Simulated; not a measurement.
Set up this calculation, as the native input.

| Item | Value |
| --- | --- |
| Task | single point |
| Functional | PBEsol |
| Potentials or basis | built-in PAW |
| Cutoff | 420 eV (not typed: the program's choice for these potentials) |
| k mesh | 7 × 7 × 4 |
| Occupations | fermi-dirac, width 0.05 eV |
| Spin | collinear spin, ferromagnetic start |
| Starting moments | [0.0, 0.0, 2.2] μB |
| Fixed moment | 2.2 μB |

The system is CrTe2.

```
Te Cr
1.0
     3.86326    0.00000    0.00000
    -1.93163    3.34568    0.00000
     0.00000    0.00000    6.19955
Te Cr
2 1
Direct
  0.66667 0.33333 0.74788
  0.33333 0.66667 0.25212
  0.00000 0.00000 0.50000
```

The cell is a database's computed one.

The input as run:

input.yaml

```yaml
crystal:
  lattice:
    - [3.8632595901, 0.0, 0.0]
    - [-1.9316297951, 3.3456809465, 0.0]
    - [0.0, 0.0, 6.1995532122]
  atoms:
    - { symbol: Te, position: [0.6666666667, 0.3333333333, 0.74787547] }
    - { symbol: Te, position: [0.3333333333, 0.6666666667, 0.25212453] }
    - { symbol: Cr, position: [0.0, 0.0, 0.5], spin: 2.2 }
hamiltonian:
  xc: pbesol
  pseudopotentials: { kind: paw }
magnetization:
  spin_polarized: true
  initial_magnetization: 2.2
  spin_locking: { lock_magnetization: hard }
kpoints:
  mp_grid: { grid: [7, 7, 4] }
scf:
  occupations: { method: fermi_dirac, width: 0.05 }
  lower_state_search: "off"
output:
  forces: true
  stress: true
  eigenvalues: true
  write_density: true
  write_potential: true
  elf: true
  volumetric_format: npy
```

Potentials or basis: built-in PAW.

Command:

```sh
$ dft run input.yaml --threads 2 --pin off --max-ram 5632MiB --backend cpu --events-out ev --progress --plain --runs-dir out
```

Results of the run:

```
Pressure        : -4.0 GPa
Largest force   : 0.188 eV/Å
Net moment      : 2.20 μB per cell
Absolute moment : 3.48 μB per cell
Site moments    : Te -0.19; Cr +2.63 μB
```

Caveat: this functional lacks dispersion, which binds the layers, so the pressure and a relaxed spacing across them are unreliable; the total moment is fixed, so each spin has its own Fermi level; a cell with one magnetic atom can't hold antiferromagnetic order, which such compounds often take; the PAW data sets come from PBE, with cores solved anew for the run's functional, which leaves a small shift of forces and pressure; the thresholds are loose for stress.

Wall time 9.7 s on 2 threads of Arm Neoverse V2, with other jobs on the host, peak memory 0.41 GiB.
